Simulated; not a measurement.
# Ti3AlN: a faulty run and its cure

Someone meant to compute Ti3AlN with PBE, plane waves and PAW and wrote this input.

```yaml
crystal:
  lattice:
    - [4.1170085867, 0.0, 0.0]
    - [0.0, 4.1170085867, 0.0]
    - [0.0, 0.0, 4.1170085867]
  atoms:
    - { symbol: Ti, position: [0.5, 0.0, 0.5] }
    - { symbol: Ti, position: [0.5, 0.5, 0.0] }
    - { symbol: Ti, position: [0.0, 0.5, 0.5] }
    - { symbol: Al, position: [0.0, 0.0, 0.0] }
    - { symbol: "N", position: [0.5, 0.5, 0.5] }
basis:
  ecutwfc: 420
kpoints:
  mp_grid: { grid: [10, 10, 10] }
hamiltonian:
  xc: hse
scf:
  occupations: { method: gaussian, width: 0.1 }
output:
  forces: true
  stress: true
  eigenvalues: true
```

Command:

```bash
dft run input.yaml --threads 1 --pin off --max-ram 2560MiB --backend cpu --events-out ev --progress --plain --runs-dir out
```

The program printed:

```text
Error: YAML parse error: error: line 17 column 7: hamiltonian.xc: unknown variant `hse`, expected one of `lda`, `lda-pw`, `pw92`, `pbe`, `pbesol`, `rpbe`, `revpbe`, `blyp`, `pbe0`, `revpbe0`, `b3lyp`, `b3lyp5`, `hse06`, `wpbeh`, `hiss`, `lc_wpbe`, `cam_b3lyp`, `hf`, `r2scan`, `r2scanh`, `r2scan0`, `r2scan50`
  --> <input>:17:7
   |
15 |   mp_grid: { grid: [10, 10, 10] }
16 | hamiltonian:
17 |   xc: hse
   |       ^ hamiltonian.xc: unknown variant `hse`, expected one of `lda`, `lda-pw`, `pw92`, `pbe`, `pbesol`, `rpbe`, `revpbe`, `blyp`, `pbe0`, `revpbe0`, `b3lyp`, `b3lyp5`, `hse06`, `wpbeh`, `hiss`, `lc_wpbe`, `cam_b3lyp`, `hf`, `r2scan`, `r2scanh`, `r2scan0`, `r2scan50`
18 | scf:
19 |   occupations: { method: gaussian, width: 0.1 }
   |
```

Problem. Which fault does the input hold?
A. A total moment locked at a wrong value
B. An unconverged density accepted at the iteration limit
C. A cutoff meant in rydberg typed as eV
D. A functional's name that the program doesn't know
E. A key that the program doesn't know

Solution. D. The name isn't in the program's list. The cure is a listed name.

Fix:

```diff
 hamiltonian:
-  xc: hse
+  xc: pbe
```

Result of the mended run: a pressure of 1.16 GPa, no gap.

The mended run took 11 s on 1 thread of Intel(R) Xeon(R) Platinum 8488C (Sapphire Rapids) (shared host), peak memory 0.43 GiB.